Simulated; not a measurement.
Space group P6/mmm (No. 191). a = 3.143 Å, b = 3.143 Å, c = 3.525 Å, α = 90.00°, β = 90.00°, γ = 120.00°
```json
{"atom": "Sc", "site": "1a", "symmetry": "6/mmm", "x": "0.0000", "y": "0.0000", "z": "0.0000"}
{"atom": "B", "site": "2d", "symmetry": "-6m2", "x": "0.3333", "y": "0.6667", "z": "0.5000"}
```

Equation of state of this ScB2 structure (not necessarily the ground state), with shape and atoms relaxed at each volume where symmetry leaves them free. It has no gap at any of these volumes. Computed with DFT r2SCAN, scalar-relativistic, plane waves, PAW.

Settings: cutoff 500 eV, Γ-centred mesh 18×18×12 on the computed 3-atom cell, Gaussian smearing of 0.10 eV; no spin polarisation.

| V (Å³/atom) | E − E(largest V) (meV/atom) | P (GPa) |
| --- | --- | --- |
| 8.844 | 55.48 | 31.75 |
| 9.145 | 5.15 | 22.00 |
| 9.446 | -28.12 | 13.58 |
| 9.748 | -46.65 | 6.31 |
| 10.049 | -52.44 | 0.02 |
| 10.351 | -47.21 | -5.43 |
| 10.652 | -32.41 | -10.16 |
| 11.054 | 0.00 | -15.49 |

Question: Fit a third-order Birch–Murnaghan equation to E(V).

Answer: V0 = 10.05 Å³/atom, B0 = 195 GPa, B0' = 3.8.

Wall time of the runs with 3 atoms in the input, where recorded: r2SCAN cell relaxation, 47 s; r2SCAN fixed-volume relaxation (7 runs), 49 to 67 s each. They ran on one thread of Arm Neoverse V1. Each time covers all that its run computed. The hosts were shared, and the program was a development build.
